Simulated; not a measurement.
# Relativity in SnSb

```yaml
crystal:
  lattice:
    - [2.15341, 1.24327, 3.57375]
    - [-2.15341, 1.24327, 3.57375]
    - [0.00000, -2.48655, 3.57375]
  atoms:
    - { symbol: Sn, position: [0.00000, 0.00000, 0.00000] }
    - { symbol: Sb, position: [0.50000, 0.50000, 0.50000] }
```

Atom numbers follow the list: Sn1, Sb2.

The cell is COD entry 9013158, as deposited and not checked against the literature; nothing was relaxed. It is an old determination, and later ones may differ.

One fixed cell is solved with PBE by LAPW (all electrons) under different relativistic treatments. Pressure is positive in compression.

Sampling and basis: a Γ-centred 12×12×12 k mesh, Fermi–Dirac smearing of 0.05 eV, basis error target 0.5 meV/atom, no spin polarisation.

```
                                             setting  P (GPa)
                                 scalar-relativistic     1.76
                                    non-relativistic     1.94
                            with spin–orbit coupling     1.86
scalar-relativistic, inner shells corrected to Dirac     1.77
```

Time and hardware: 4 timed runs behind this (inputs of 2 atoms) needed 63 s to 11 min of wall time each, on one thread of Arm Neoverse V1 (where recorded). Some hosts were shared with other jobs. The program was a development build.
